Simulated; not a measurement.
**LuPO₄, one structure, two calculations**

Cell: a structure deposited in the COD (listed for 673 K) whose atoms were relaxed with PBE, the cell held.

Space group I4_1/amd:1 (No. 141); a = 6.8050, c = 5.9725 Å.

| site | Wyckoff | site symmetry | x | y | z |
| --- | --- | --- | --- | --- | --- |
| Lu | 4a | -4m2 | 0.0000 | 0.5000 | 0.2500 |
| P | 4b | -4m2 | 0.0000 | 0.0000 | 0.5000 |
| O | 16h | .m. | 0.0000 | 0.1773 | 0.3371 |

One atom of each set is listed; the run and its k-mesh use a cell of 12 atoms with edges of 5.66, 5.66, 5.66 Å.

First run. Method: Kohn–Sham DFT, PBE, plane waves and PAW, scalar-relativistic, 420 eV cutoff, Γ-centred 5×5×5 k-points, Fermi–Dirac smearing 0.02 eV.

```json
{"site": "Lu", "V_zz (10²¹ V/m²)": "-3.29", "η": "0.00"}
{"site": "P", "V_zz (10²¹ V/m²)": "-0.62", "η": "0.00"}
{"site": "O", "V_zz (10²¹ V/m²)": "9.26", "η": "0.21"}
```

Second run. The same atoms and settings, except that spin–orbit coupling is included (fully relativistic PAW files).

Problem. What does the second run give?

Solution. 

```csv
site,V_zz,η,change of V_zz
Lu,-3.39,0.00,-0.10
P,-0.62,0.00,0.00
O,9.27,0.22,+0.01
```

The largest change of V_zz is on Lu, from -3.29 to -3.39. In per cent, |V_zz| changes by +3 on Lu, -1 on P, 0 on O (all sites that start above 0.5).

Timing: of two timed runs behind this (inputs of 12 atoms), the shorter took 55 s of wall time and the longer 2.8 min, on one thread of Arm Neoverse V1. Launch command: `dft run input.yaml --threads 1 --pin off --max-ram 2560MiB --backend cpu --events-out ev --progress --plain --runs-dir out`. The hosts were shared, so the times are rough. The program was a development build.
